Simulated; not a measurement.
# ZrIr: the change of pressure with volume scale

All results are calculated. Periodic Kohn-Sham DFT of a crystal at fixed atoms, scaled to volume_scale times the given cell; pressure positive in compression, energy less spherical unpolarised free atoms, largest_vzz the field gradient of largest size among the nuclei.

The cell before it is scaled or strained (space group Pm-3m, No. 221):
```
CELL_PARAMETERS angstrom
3.31800 0.00000 0.00000
0.00000 3.31800 0.00000
0.00000 0.00000 3.31800
ATOMIC_POSITIONS crystal
Zr 0.50000 0.50000 0.50000
Ir 0.00000 0.00000 0.00000
```

Settings of every row: method all-electron PAW; functional PBEsol; relativity scalar; k mesh 10x10x10; filling fermi-dirac; smearing width 0.05 eV; nucleus gaussian.

Atom start moment: 0 on all atoms.

Limits: no spin-orbit coupling on heavy atoms.

| row | volume scale | V (Å³/atom) | pressure (GPa) |
| --- | --- | --- | --- |
| 1 | 0.94 | 17.168 | 3.45 |
| 2 | 0.96 | 17.534 | -1.018 |
| 3 | 0.98 | 17.899 | ? |
| 4 | 0.99 | 18.081 | -6.862 |
| 5 | 1 | 18.264 | -8.599 |
| 6 | 1.01 | 18.447 | -10.244 |
| 7 | 1.02 | 18.629 | -11.799 |
| 8 | 1.04 | 18.995 | -14.658 |
| 9 | 1.06 | 19.36 | -17.216 |

Question: what pressure should row 3 give?

Worked fit of pressure. Take u = (V_r/V)^(2/3) − 1 with V_r = 18.355 Å³ an atom, which is twice the finite (Eulerian) strain; such expansions in the strain, on which the Birch-Murnaghan equation of state is built, carry the rest volume and the bulk modulus. The shown rows have u = 0.04558, 0.03098, 0.01008, 0.00332, -0.00333, -0.00983, -0.02259, -0.03491. Least squares give pressure = −9.431 + 248.652 × u + 742.61 × u² GPa; a straight line predicts inner rows, each left out in turn, worse (root mean square 0.39 against 0.01 GPa). The rows lie off it by 0.005, -0.003, -0.013, -0.002, 0.007, 0.004, 0.011, -0.010 (root mean square 0.0079 GPa). The pressure vanishes at u = 0.0344, or V = 17.45 Å³ an atom, and there the bulk modulus at fixed shape and fractions is B = −V dP/dV = (2/3)(1 + u) dP/du = 207 GPa. The withheld row has u = 0.01691, so the fit gives −9.431 + 248.652 × (0.01691) + 742.61 × (0.01691)² = -5.014 GPa.

The calculation gave -5.021 GPa. The fit lies 0.007 GPa (0.034 % of the column's range) above it; its largest miss of a shown row is 0.013 GPa.

Run times: 9 timed runs behind this (inputs of 2 atoms) took 7.3 to 12 s of wall time each (median 8.2 s), on one thread of Arm Neoverse V2 or Intel Xeon Platinum 8488C (Sapphire Rapids). Launch command: `dft run input.yaml --threads 1 --pin off --max-ram 3072MiB --backend cpu --events-out ev --progress --plain --runs-dir out`. The hosts were shared, and the program was a development build.
